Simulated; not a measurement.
A 4-atom cell of ZnCdS₂ (P-4m2) from a materials database, relaxed with r2SCAN: the symmetry is P-4m2 (No. 115, tetragonal); a = 3.957 Å, c = 5.701 Å in the conventional setting, 22.32 Å³ an atom. Around Zn lie 4 S at 2.35 Å; around Cd lie 4 S at 2.53 Å; around S lie 2 Zn at 2.35 Å and 2 Cd at 2.53 Å. The primitive cell holds 4 atoms in 89.27 Å³. The values are computed, non-magnetic, and not measurements.

Computed values: PBE gives a gap of 1.44 eV and PBE0 (25 % exact exchange) 3.21 eV; one over PBE's mean ε∞ is 0.164. HSE06+SOC (4×4×4) gives a least gap of 2.53 eV, direct.

**Question.** What is the density?

**Answer.** The cell holds 1 Zn, 1 Cd, 2 S: M = 1×65.380 + 1×112.414 + 2×32.060 = 241.91 u in V = 89.27 Å³. ρ = 1.66054 × M/V = 1.66054 × 241.91/89.27 = 4.500 g/cm³, for the static r2SCAN lattice.

**Question.** Taking the gap as linear in the share of unscreened exchange, estimate the gap of the hybrid whose share is 1/ε∞.

**Answer.** The slope is (3.21 − 1.44)/0.25 = 7.08 eV per unit share, so E_g ≈ 1.44 + 7.08 × 0.164 = 2.60 eV. The run with that share gives 2.59 eV (4×4×4 mesh), -0.01 eV from the straight line.

**Question.** At what wavelength does absorption set in by HSE06+SOC, excitons left aside?

**Answer.** λ = 1239.84 eV nm/E: 490 nm for the least gap. The direct edge lies in the visible range.

Only the levels marked +SOC include spin-orbit coupling.

The meshes of the hybrids are coarse, so their gaps aren't converged to the digits shown.

Timing: 8 timed runs behind this (inputs of 4 atoms) took 9.2 s to 20 min of wall time each (median 85 s), on 2 threads of Arm Neoverse N1. Among them: PBE band structure, 16 s; PBE relaxation, 23 s; r2SCAN relaxation, 70 s; PBE0 single point, 2.6 min. This isn't a like-for-like benchmark. The hosts were shared with other jobs. The program was a development build.
